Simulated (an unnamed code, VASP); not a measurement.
Two plane-wave programs on CuO (Tenorite)

INCAR

```
SYSTEM = CuO
PREC = Accurate ; ENCUT = 520
EDIFF = 1E-6 ; ISMEAR = -1
SIGMA = 0.05 ; LREAL = .FALSE.
LASPH = .TRUE. ; NELM = 80
ALGO = Normal ; ISIF = 2
LWAVE = .FALSE. ; LCHARG = .FALSE.
GGA = RE ; NBANDS = 25
```

File KPOINTS:

```
Automatic mesh
0
G
  10 10 5
  0 0 0
```

POSCAR

```
CuO
1.0
    2.2940437287     -1.6763657078      0.0000000000
    2.2940437287      1.6763657078      0.0000000000
   -0.8326750593      0.0000000000      4.9546185987
Cu O
2 2
Direct
    0.5000000000      0.0000000000      0.5000000000
    0.0000000000      0.5000000000      0.0000000000
    0.4184000000      0.5816000000      0.7500000000
    0.5816000000      0.4184000000      0.2500000000
```

Contents of input.yaml:

```yaml
crystal:
  lattice:
    - [2.2940437287, -1.6763657078, 0.0]
    - [2.2940437287, 1.6763657078, 0.0]
    - [-0.8326750593, 0.0, 4.9546185987]
  atoms:
    - { symbol: Cu, position: [0.5, 0.0, 0.5] }
    - { symbol: Cu, position: [0.0, 0.5, 0.0] }
    - { symbol: O, position: [0.4184, 0.5816, 0.75] }
    - { symbol: O, position: [0.5816, 0.4184, 0.25] }
hamiltonian:
  xc: revpbe
  pseudopotentials: { kind: paw }
kpoints:
  mp_grid: { grid: [10, 10, 5] }
scf:
  occupations: { method: fermi_dirac, width: 0.05 }
output:
  forces: true
  stress: true
  eigenvalues: true
  write_density: true
  write_potential: true
  elf: true
  volumetric_format: npy
```

Alike in both runs: task single point; functional revPBE; k mesh 10 × 10 × 5; occupations fermi-dirac, width 0.05 eV; no spin polarisation.

|  | VASP | unnamed code |
| --- | --- | --- |
| version | VASP 6.6.1 | unnamed code |
| potentials or method | VASP PAW PBE potentials, release 64 (Cu, O) | unnamed-code PAW |
| plane-wave cutoff (eV) | 520 | 420 |
| valence electrons in the cell | 34 | 50 |

The unnamed code gave:

```
gap on the k mesh at the Fermi level (eV)       : none
pressure (GPa)                                  : 23.5
largest component of the traceless stress (GPa) : 3.24
rms of the force components (eV/Å)              : 0.002
```

Q: Estimate VASP's values.

A: gap on the k mesh at the Fermi level (eV): none; pressure (GPa): 24.4; largest component of the traceless stress (GPa): 3.36; rms of the force components (eV/Å): 0.023.

Atom by atom the forces differ by 0.020 eV/Å (rms over components). A gap of «none» marks a metal or a gap that the smearing closes. The two sets of potentials don't hold the same shells in valence.

Caveats: the run has no spin polarisation; semilocal functionals often make such compounds metallic where correlation or magnetic order opens a gap, which also shifts bond lengths; so large a pressure means that the cell lies far from this level's equilibrium, or that cutoff or potentials fall short (VASP); the potentials were made for another functional, which shifts forces and pressure (VASP); the pressure holds a Pulay correction of +0.7 GPa for the finite cutoff (unnamed code); the PAW data sets come from PBE, with cores solved anew for the run's functional, which leaves a small shift of forces and pressure (unnamed code). With open d or f shells a metallic result of revPBE can be an artefact of self-interaction; +U or a hybrid may open a gap.

Cost of the runs:

|  | VASP | unnamed code |
| --- | --- | --- |
| wall time | not given | 5.1 s |
| run on | 1 core | 2 threads |
| processor | AMD EPYC 9R45 (Zen 5) | Arm Neoverse V1 |
| launch command | `mpirun -np 1 vasp_std > vasp.out` | `dft run input.yaml --threads 2 --pin off --max-ram 5120MiB --backend cpu --events-out ev --progress --plain --runs-dir out` |

Each run was timed once on a host shared with other jobs, which can slow it. A time includes anything else that the run computed. The unnamed code was a development build. These times show the scale of the cost.
